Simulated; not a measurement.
# SiAs2: a trial structure relaxed, part 2 of 3

Aim: relax SiAs2 from this start, structure listed in a database for this formula (Pbam, No. 55), and see where it ends.

DFT PBE, scalar-relativistic, plane waves, PAW. The steps go on from the part before.

## 3. Full relaxation

Contents of input.yaml:

```yaml
crystal:
  lattice:
    - [10.47976247, 0.0, 0.0]
    - [0.0, 15.48089001, 0.0]
    - [0.0, 0.0, 3.65494202]
  atoms:
    - { symbol: Si, position: [0.69838087, 0.26616661, 0.0] }
    - { symbol: Si, position: [0.30161913, 0.73383339, 0.0] }
    - { symbol: Si, position: [0.80161913, 0.76616661, 0.0] }
    - { symbol: Si, position: [0.19838087, 0.23383339, 0.0] }
    - { symbol: Si, position: [0.91588069, 0.15569126, 0.5] }
    - { symbol: Si, position: [0.08411931, 0.84430874, 0.5] }
    - { symbol: Si, position: [0.58411931, 0.65569126, 0.5] }
    - { symbol: Si, position: [0.41588069, 0.34430874, 0.5] }
    - { symbol: As, position: [0.61566666, 0.11917467, 0.0] }
    - { symbol: As, position: [0.38433334, 0.88082533, 0.0] }
    - { symbol: As, position: [0.88433334, 0.61917467, 0.0] }
    - { symbol: As, position: [0.11566666, 0.38082533, 0.0] }
    - { symbol: As, position: [0.74384109, 0.05457089, 0.5] }
    - { symbol: As, position: [0.25615891, 0.94542911, 0.5] }
    - { symbol: As, position: [0.75615891, 0.55457089, 0.5] }
    - { symbol: As, position: [0.24384109, 0.44542911, 0.5] }
    - { symbol: As, position: [0.548887, 0.38228132, 0.0] }
    - { symbol: As, position: [0.451113, 0.61771868, 0.0] }
    - { symbol: As, position: [0.951113, 0.88228132, 0.0] }
    - { symbol: As, position: [0.048887, 0.11771868, 0.0] }
    - { symbol: As, position: [0.83608162, 0.29863158, 0.5] }
    - { symbol: As, position: [0.16391838, 0.70136842, 0.5] }
    - { symbol: As, position: [0.66391838, 0.79863158, 0.5] }
    - { symbol: As, position: [0.33608162, 0.20136842, 0.5] }
basis:
  ecutwfc: 420
kpoints:
  mp_grid: { grid: [4, 2, 8] }
hamiltonian:
  xc: pbe
scf:
  occupations: { method: gaussian, width: 0.02 }
output:
  forces: true
  stress: true
  eigenvalues: true
  write_density: true
  write_potential: true
  elf: true
  volumetric_format: npy
relax:
  adjacent_minimum: "off"
  f_tol: 0.01
  max_steps: 80
  cell: { stress_tol: 0.05 }
```

Launch:

```
> dft run input.yaml --threads 4 --pin off --max-ram 10240MiB --backend cpu --events-out ev --progress --plain --runs-dir out
```

Output:

```text
Warning: RAYON_NUM_THREADS=4 ignored (pool sized by the plan → 4); use --threads N
Engine: dft, aarch64-unknown-linux-gnu
Pseudopotentials: kind: paw
Pseudopotential: Si, paw, valence charge 4, recommended cutoff 420 eV (normal), Si.paw
Pseudopotential: As, paw, valence charge 15, recommended cutoff 420 eV (normal), As.paw
Functional definition: PBE
  parameter kappa = 0.804
  parameter beta = 0.06672455060314922
  exchange = pbe_x(kappa = kappa, mu = beta*pi^2/3)
  correlation = pbe_c(beta = beta)
Crystal: 24 atoms, lattice volume = 592.963 Å³
Basis set: ecut = 420 eV, 11585 PW (Γ), exchange–correlation on 144×216×50 points (8 copies of the dense FFT grid, shifted against one another)
Bands: 164, of which v1, the nominal top of the filled ones, is band 136 counted from 1 (135 counted from 0)
Symmetry: 8 space group operations
Space group: Pbam (ITA 55), of the structure as read, at distance tolerance 8.4e-5 Å
k-points: 30 of 64
Non-local potential: Si, projectors of the file, l = 0: 2, l = 1: 2, l = 2: 2
Non-local potential: As, projectors of the file, l = 0: 2, l = 1: 2, l = 2: 3, l = 3: 1
PAW form: soft (Blöchl's): semilocal exchange-correlation on the pseudo side does not see the compensation charge
PAW one-centre angular grid: Si, 110 points (default); XC on 64 Gauss nodes
PAW one-centre angular grid: As, 590 points (default); XC on 64 Gauss nodes
Initial density: superposition of atomic densities (neutral atoms: chi_scale 0, normalization atom), corrected by the library's trained network
Initial wavefunctions: pseudopotential atomic-orbital guess
Functional: x = pbe(κ = 0.804, μ = 0.2195149727645171), c = pbe(β = 0.06672455060314922)
SCF iter   1: F=—  HF=-82786.677626 eV  |F-HF|=—  |Δ(HF+E_count)|=         —  Δρ=1.64e-3  dr2=2.75e-2  ethr=1.77e-3  ⟨swp⟩=6.0  Hψ=18602  notcnv=0  defer=53
preconditioner: auto → Resta (q_TF=auto, 2.396 Å⁻¹)  ε∞=4.5  [insulator: Δε(μ)=1.124 eV  Ē_g=8.677 eV  σ=0.020 eV  W_gap=1.00  n_scr=134 (ndim 8)  ℏωp=16.1 eV  f_vac=0.078  D(μ)=0.00/eV (n_scr^D=0)  ε∞_Penn≈4.5]
SCF iter   2: F=—  HF=-82786.673490 eV  |F-HF|=—  |Δ(HF+E_count)|=   4.14e-3  Δρ=9.50e-4  dr2=7.76e-3  ethr=1.01e-5  ⟨swp⟩=2.0  Hψ=9906  notcnv=0  defer=674
SCF iter   3: F=—  HF=-82786.674653 eV  |F-HF|=—  |Δ(HF+E_count)|=   1.16e-3  Δρ=3.39e-4  dr2=1.25e-3  ethr=2.85e-6  ⟨swp⟩=2.0  Hψ=8447  notcnv=0  defer=674
SCF iter   4: F=—  HF=-82786.674544 eV  |F-HF|=—  |Δ(HF+E_count)|=   1.09e-4  Δρ=1.34e-4  dr2=1.87e-4  ethr=4.58e-7  ⟨swp⟩=2.0  Hψ=8318  notcnv=0  defer=674
SCF iter   5: F=—  HF=-82786.674655 eV  |F-HF|=—  |Δ(HF+E_count)|=   1.11e-4  Δρ=4.54e-5  dr2=2.10e-5  ethr=6.88e-8  ⟨swp⟩=2.0  Hψ=6844  notcnv=0  defer=674
SCF iter   6: F=—  HF=-82786.674668 eV  |F-HF|=—  |Δ(HF+E_count)|=   1.24e-5  Δρ=1.16e-5  dr2=1.56e-6  ethr=7.74e-9  ⟨swp⟩=2.0  Hψ=5918  notcnv=0  defer=674
SCF iter   7: F=—  HF=-82786.674670 eV  |F-HF|=—  |Δ(HF+E_count)|=   1.82e-6  Δρ=5.20e-6  dr2=3.55e-7  ethr=5.73e-10  ⟨swp⟩=2.0  Hψ=8318  notcnv=0  defer=674
SCF iter   8: F=-82786.674670 eV  HF=-82786.674670 eV  |F-HF|=4.42e-8  |Δ(HF+E_count)|=   6.57e-8  Δρ=1.88e-6  dr2=4.04e-8  ethr=3.68e-11  ⟨swp⟩=13.8  Hψ=40763  notcnv=0
SCF 1 converged in 8 iterations: F = -82786.674670 eV  dr2 = 4.04e-8
relax step   1: F+E_penalty+E_count = -82786.67466981 eV  Δ(F+E_penalty+E_count) = +0.000e0 eV  max|allowed force component| = 2.754e-1 eV/Å  Δτ_max = 0.0000 Å  P = +1.709 GPa  Ω = 592.963 Å³  (8 SCF iters, dr2 threshold 1.00e-7 eV, accepted)
[... from here on, the SCF cycles and remarks between the steps are left out ...]
relax step   2: F+E_penalty+E_count = -82786.76837817 eV  Δ(F+E_penalty+E_count) = -9.371e-2 eV  max|allowed force component| = 7.063e-2 eV/Å  Δτ_max = 0.0379 Å  P = +0.170 GPa  Ω = 610.489 Å³  energy of the carried Pulay correction = -2.018e-3 eV  (6 SCF iters, dr2 threshold 2.40e-6 eV, accepted)
relax step   3: F+E_penalty+E_count = -82786.77395113 eV  Δ(F+E_penalty+E_count) = -5.573e-3 eV  max|allowed force component| = 1.742e-2 eV/Å  Δτ_max = 0.0421 Å  P = -0.047 GPa  Ω = 617.138 Å³  energy of the carried Pulay correction = -2.768e-3 eV  (7 SCF iters, dr2 threshold 3.12e-7 eV, accepted)
relax step   4: F+E_penalty+E_count = -82786.77568172 eV  Δ(F+E_penalty+E_count) = -1.731e-3 eV  max|allowed force component| = 3.251e-2 eV/Å  Δτ_max = 0.0206 Å  P = -0.046 GPa  Ω = 619.153 Å³  energy of the carried Pulay correction = -2.993e-3 eV  (6 SCF iters, dr2 threshold 8.87e-8 eV, accepted)
relax step   5: F+E_penalty+E_count = -82786.77653672 eV  Δ(F+E_penalty+E_count) = -8.550e-4 eV  max|allowed force component| = 1.022e-2 eV/Å  Δτ_max = 0.0142 Å  P = +0.006 GPa  Ω = 621.509 Å³  energy of the carried Pulay correction = -3.256e-3 eV  (6 SCF iters, dr2 threshold 6.61e-8 eV, accepted)
relax step   6: F+E_penalty+E_count = -82786.77655460 eV  Δ(F+E_penalty+E_count) = -1.788e-5 eV  max|allowed force component| = 4.012e-3 eV/Å  Δτ_max = 0.0058 Å  P = -0.002 GPa  Ω = 622.954 Å³  energy of the carried Pulay correction = -3.417e-3 eV  (7 SCF iters, dr2 threshold 6.53e-9 eV, accepted)
relax step   7: F+E_penalty+E_count = -82786.78109711 eV  Δ(F+E_penalty+E_count) = -4.543e-3 eV  max|allowed force component| = 4.213e-3 eV/Å  Δτ_max = 0.0000 Å  P = +0.007 GPa  Ω = 622.954 Å³  stress off target by 9.42e-3 GPa  SCF on the basis re-selected at this cell (its energy is not comparable with the rows above)  (6 SCF iters)
basis re-selected at this cell: Δ(F+E_penalty+E_count) = -4.543e-3 eV, ΔP = +0.009 GPa vs the last step (what re-selecting the basis moved, of the pressure what is left beyond the Pulay correction that the steps carried, after the strain that the cell walked since its last selection, with what the two solves' SCF thresholds leave and, on support functions, any second-order correction that the steps lacked; it is no measure of the basis error at this ecutwfc). This SCF's stress stands 9.42e-3 GPa from its target on what of the cell is left free (relax.cell.stress_tol is 5.00e-2 GPa) and its largest allowed force component is 4.21e-3 eV/Å (relax.f_tol is 1.00e-2 eV/Å): within both
SCF converged after 6 iterations
Free energy (F): -82786.781097 eV
Harris-Foulkes:  -82786.781097 eV  (|F-HF|=2.91e-11)
Internal energy: -82786.781097 eV  (E = F + TS)
E sigma→0 (E₀):  -82786.781097 eV
Fermi energy:    6.589201 eV
--- Per-component energies (eV) ---
  E_band       = -4564.430256
  E_kinetic    = 1958.276272
  E_local      = -35122.381122  (includes V_loc(G=0)·N_el)
  E_nonlocal   = -10526.651387
  E_hartree    = 18528.713405
  E_xc         = -1704.869491
  E_vxc        = -1635.174383  (∫ρ·V_xc dr)
  E_paw        = -33457.250954  (= ΣΔE_a)
  E_vpaw       = 3704.073418  (= ΣTr[D̂ρ^β])
  E_aug_tail   = 0.000187  (compensation charges beyond the density's cutoff)
  E_ewald      = -22462.618006
  E_smearing   = -0.000000  (= −TS)
  E_closure    = 0.000000  (closes the sum)
  Σ components = -82786.781097   (vs F -82786.781097, Δ=0.00e0)
--- Forces (eV/Å), atoms counted from 1 ---
  atom   1  Si     0.00208552     0.00321831     0.00000000
  atom   2  Si    -0.00208552    -0.00321831     0.00000000
  atom   3  Si    -0.00208552     0.00321831     0.00000000
  atom   4  Si     0.00208552    -0.00321831     0.00000000
  atom   5  Si     0.00076765     0.00038128     0.00000000
  atom   6  Si    -0.00076765    -0.00038128     0.00000000
  atom   7  Si    -0.00076765     0.00038128     0.00000000
  atom   8  Si     0.00076765    -0.00038128     0.00000000
  atom   9  As    -0.00149600    -0.00126999     0.00000000
  atom  10  As     0.00149600     0.00126999     0.00000000
  atom  11  As     0.00149600    -0.00126999     0.00000000
  atom  12  As    -0.00149600     0.00126999     0.00000000
  atom  13  As    -0.00217739     0.00240983     0.00000000
  atom  14  As     0.00217739    -0.00240983     0.00000000
  atom  15  As     0.00217739     0.00240983     0.00000000
  atom  16  As    -0.00217739    -0.00240983     0.00000000
  atom  17  As     0.00138586    -0.00421331     0.00000000
  atom  18  As    -0.00138586     0.00421331     0.00000000
  atom  19  As    -0.00138586    -0.00421331     0.00000000
  atom  20  As     0.00138586     0.00421331     0.00000000
  atom  21  As    -0.00047413    -0.00266736     0.00000000
  atom  22  As     0.00047413     0.00266736     0.00000000
  atom  23  As     0.00047413    -0.00266736     0.00000000
  atom  24  As    -0.00047413     0.00266736     0.00000000
  max |Σ_I F_I| component: 4.34e-19 eV/Å
--- Stress (GPa, compression-positive) ---
        0.009418       0.000000      -0.000000
        0.000000       0.005765       0.000000
       -0.000000       0.000000       0.006061
  P = ⅓ Tr σ = 0.0071 GPa (0.071 kbar)
--- Band table (eV; the first three rows and the last of 30) ---
  k-point 0: bands = ["-29.2892", "-29.2892", "-29.2892", "-29.2892", "-29.2447", "-29.2447", "-29.2447", "-29.2447", "-29.2039", "-29.2039", "-29.2039", "-29.2039", "-29.1813", "-29.1813", "-29.1813", "-29.1813", "-29.1605", "-29.1605", "-29.1605", "-29.1605", "-29.1575", "-29.1575", "-29.1575", "-29.1575", "-29.1481", "-29.1481", "-29.1481", "-29.1481", "-29.1244", "-29.1244", "-29.1244", "-29.1244", "-29.1129", "-29.1129", "-29.1129", "-29.1129", "-29.1001", "-29.1001", "-29.1001", "-29.1001", "-28.9234", "-28.9234", "-28.9234", "-28.9234", "-28.9201", "-28.9201", "-28.9201", "-28.9201", "-28.9152", "-28.9152", "-28.9151", "-28.9151", "-28.9118", "-28.9118", "-28.9118", "-28.9118", "-28.8891", "-28.8891", "-28.8891", "-28.8891", "-28.8890", "-28.8890", "-28.8889", "-28.8889", "-28.8729", "-28.8729", "-28.8729", "-28.8729", "-28.8668", "-28.8668", "-28.8665", "-28.8665", "-28.8645", "-28.8645", "-28.8644", "-28.8644", "-28.8477", "-28.8477", "-28.8477", "-28.8477", "-7.1907", "-7.1308", "-6.8379", "-6.8186", "-5.9537", "-5.9248", "-5.9085", "-5.8439", "-5.6664", "-5.6418", "-4.9123", "-4.8207", "-2.7461", "-2.6803", "-2.5251", "-2.3982", "-0.6760", "-0.4975", "-0.3833", "-0.3427", "0.3515", "0.5091", "0.6320", "0.8773", "2.5104", "2.5548", "2.6456", "2.8053", "3.5286", "3.5479", "3.6118", "3.6610", "3.6978", "4.0758", "4.0987", "4.1015", "4.1735", "4.4815", "4.5287", "4.5779", "4.6222", "4.7133", "4.8221", "4.8546", "4.8558", "4.8993", "4.9562", "4.9693", "4.9817", "4.9878", "5.1783", "5.4277", "5.4794", "5.4960", "5.6649", "6.0037", "7.2857", "7.4488", "7.5756", "7.6613", "7.7563", "8.1552", "8.2854", "8.4182", "8.5195", "8.8301", "9.0011", "9.0790", "9.0989", "9.0993", "9.1445", "9.2427", "9.2880", "9.3322", "9.3729", "9.4270", "9.7534", "10.0092", "10.1901", "10.2011", "10.3171", "10.4372", "10.4934", "10.6056"]
[... 3 lines left out ...]
--- Relaxed structure (6 steps of the walk, 6 accepted, 1 SCFs on fresh bases) ---
  F+E_penalty+E_count = -82786.78109711 eV   max|allowed force component| = 4.213e-3 eV/Å   (the final SCF, on the basis selected at the relaxed cell)
  cell:  # Å, volume = 622.9537 Å³
    - [10.560908089141225, 0.0, 0.0]
    - [0.0, 16.025037443548285, 0.0]
    - [0.0, 0.0, 3.680912141900706]
  atoms:
    - { symbol: Si, position: [0.6995628394704959, 0.2677222595571564, 0.0] }
    - { symbol: Si, position: [0.3004371605295041, 0.7322777404428438, 0.0] }
    - { symbol: Si, position: [0.8004371605295042, 0.7677222595571563, 0.0] }
    - { symbol: Si, position: [0.19956283947049588, 0.23227774044284366, 0.0] }
    - { symbol: Si, position: [0.9156608231260711, 0.16036751111352096, 0.5] }
    - { symbol: Si, position: [0.08433917687392899, 0.8396324888864791, 0.5] }
    - { symbol: Si, position: [0.5843391768739289, 0.660367511113521, 0.5] }
    - { symbol: Si, position: [0.415660823126071, 0.3396324888864791, 0.5] }
    - { symbol: As, position: [0.6158067680799238, 0.12523121612327076, 0.0] }
    - { symbol: As, position: [0.38419323192007615, 0.8747687838767293, 0.0] }
    - { symbol: As, position: [0.884193231920076, 0.6252312161232708, 0.0] }
    - { symbol: As, position: [0.1158067680799238, 0.37476878387672924, 0.0] }
    - { symbol: As, position: [0.744181515421338, 0.06177466221110936, 0.5] }
    - { symbol: As, position: [0.255818484578662, 0.9382253377888906, 0.5] }
    - { symbol: As, position: [0.7558184845786619, 0.5617746622111094, 0.5] }
    - { symbol: As, position: [0.24418151542133804, 0.4382253377888906, 0.5] }
    - { symbol: As, position: [0.5476981762118182, 0.3797717351760452, 0.0] }
    - { symbol: As, position: [0.45230182378818184, 0.6202282648239547, 0.0] }
    - { symbol: As, position: [0.952301823788182, 0.8797717351760455, 0.0] }
    - { symbol: As, position: [0.04769817621181811, 0.12022826482395482, 0.0] }
    - { symbol: As, position: [0.8377305975248661, 0.300138399766009, 0.5] }
    - { symbol: As, position: [0.1622694024751339, 0.6998616002339909, 0.5] }
    - { symbol: As, position: [0.6622694024751339, 0.8001383997660091, 0.5] }
    - { symbol: As, position: [0.3377305975248661, 0.199861600233991, 0.5] }
```

Run time: 11 min. Hardware: 4 threads of Arm Neoverse V2, shared host; peak memory 3.6 GiB.

The steps of the relaxation:

```
step  E - E(step 1) (eV/cell)  largest force component (eV/Å)  pressure (GPa)  volume (Å³)
   1                   0.0000                          0.2754            1.71       592.96
   2                  -0.0937                          0.0706            0.17       610.49
   3                  -0.0993                          0.0174           -0.05       617.14
   4                  -0.1010                          0.0325           -0.05       619.15
   5                  -0.1019                          0.0102            0.01       621.51
   6                  -0.1019                          0.0040            0.00       622.95
   7                  -0.1064                          0.0042            0.01       622.95
```

Step 1 is the start. Step 7 repeats the geometry before it on a plane-wave basis chosen anew for that cell, so its energy need not be comparable with the rows above.

|  | before | after | change |
| --- | --- | --- | --- |
| a (Å) | 10.480 | 10.561 | +0.8 % |
| b (Å) | 15.481 | 16.025 | +3.5 % |
| c (Å) | 3.655 | 3.681 | +0.7 % |
| volume (Å³/atom) | 24.71 | 25.96 | +5.1 % |
| shortest distance (Å) | 2.366 | 2.386 | +0.9 % |
| space group (0.01 Å) | Pbam | Pbam | same |

Forces and stress were held to the start's 8 operations: a distortion of lower symmetry was not tested.

Density in a lattice plane of the grid's cell (edges 10.56 and 16.03 Å, at 0.000 of the third edge), which holds Si and As.

Ten even steps from ' ' (0.00 e/Å³) to '@' (13.51 e/Å³):
```
                                
::          ##..              @@
..          ##..              ==
                                
                                
                                
              ==..          ##..
              @@::          ##..
                                
                                
                                
  ..##          ::@@            
  ..##          ..==            
                                
                                
                                
..==              ..##          
::@@              ..##          
                                
                                
```
Columns run along the first of these edges and rows up along the second, over one cell in 16 and 20 even steps from the bottom left corner. Atoms in the plane (fractional): Si at (0.70, 0.27), Si at (0.30, 0.73), Si at (0.80, 0.77), Si at (0.20, 0.23), As at (0.62, 0.13), As at (0.38, 0.87), As at (0.88, 0.63), As at (0.12, 0.37), As at (0.55, 0.38), As at (0.45, 0.62), As at (0.95, 0.88), As at (0.05, 0.12).

ELF in the same plane.

Ten even steps from ' ' (0.00) to '@' (0.89):
```
%%::    ..--++%%**        ::@@@@
++++    --++--%%@@::      ++%%--
++++..  --**::##%%    ..::**##--
==::  ..**@@%%**..    ======@@##
      ==--==##--      ==--==##--
..    ======@@##==::  ..**@@%%**
%%    ..::**##--++++..  --**--##
@@::      ++%%--++++    --++--%%
**        ::@@@@%%::    ..--++%%
              ..  ..            
**%%++--..    ::%%@@@@::        
@@%%--++--    ++++--%%++      ::
%%##--**--  ..++++--##**::..    
..**%%@@**..  ::==##@@======    
  --##==--==      --##==--==    
==##@@======    ..**%%@@**..  ::
++--##**::..    %%##::**--  ..++
++--%%++      ::@@%%--++--    ++
%%@@@@::        **%%++--..    ::
                                
```
Columns run along the first of these edges and rows up along the second, over one cell in 16 and 20 even steps from the bottom left corner. Atoms in the plane (fractional): Si at (0.70, 0.27), Si at (0.30, 0.73), Si at (0.80, 0.77), Si at (0.20, 0.23), As at (0.62, 0.13), As at (0.38, 0.87), As at (0.88, 0.63), As at (0.12, 0.37), As at (0.55, 0.38), As at (0.45, 0.62), As at (0.95, 0.88), As at (0.05, 0.12).

Both are smooth fields of the valence electrons: close to the nuclei they are not physical.

Outside the cores ELF peaks at 0.91 on the Si–As line, 0.9 Å from Si; 0.89 beside As, off the lines to its neighbours, 1.3 Å from As; 0.75 on the As–As line, 1.3 Å from As.

(Continued in part 3 of 3.)
